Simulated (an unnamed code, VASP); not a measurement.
Two plane-wave programs on NaS

```
Na S
1.0
     0.00000    2.86999    2.86999
     2.86999    0.00000    2.86999
     2.86999    2.86999    0.00000
Na S
1 1
Direct
  0.00000 0.00000 0.00000
  0.50000 0.50000 0.50000
```

The cell comes from a database or a generator and needn't be the stable form of this composition.

Alike in both runs: task single point; functional PBE; k mesh 6 × 6 × 6; occupations gaussian, width 0.1 eV; collinear spin.

|  | VASP | unnamed code |
| --- | --- | --- |
| version | VASP 6.6.1 | unnamed code |
| potentials or method | VASP PAW PBE potentials, release 64 (Na_pv, S) | scalar-relativistic, plane waves, PAW |
| plane-wave cutoff (eV) | 520 | 420 |
| valence electrons in the cell | 13 | 15 |

|  | VASP | unnamed code | unnamed code less VASP |
| --- | --- | --- | --- |
| gap on the k mesh at the Fermi level (eV) | none | none | - |
| pressure (GPa) | 0.0 | 0.0 | -0.01 |
| net moment per atom (μB) | 0.50 | 0.50 | 0.000 |
| size of the moment on the site where the two differ most (μB) | 0.60 | 0.80 | +0.204 |

Site moments also hang on the region over which each program counts them. A gap of «none» marks a metal or a gap that the smearing closes. The two sets of potentials don't hold the same shells in valence.
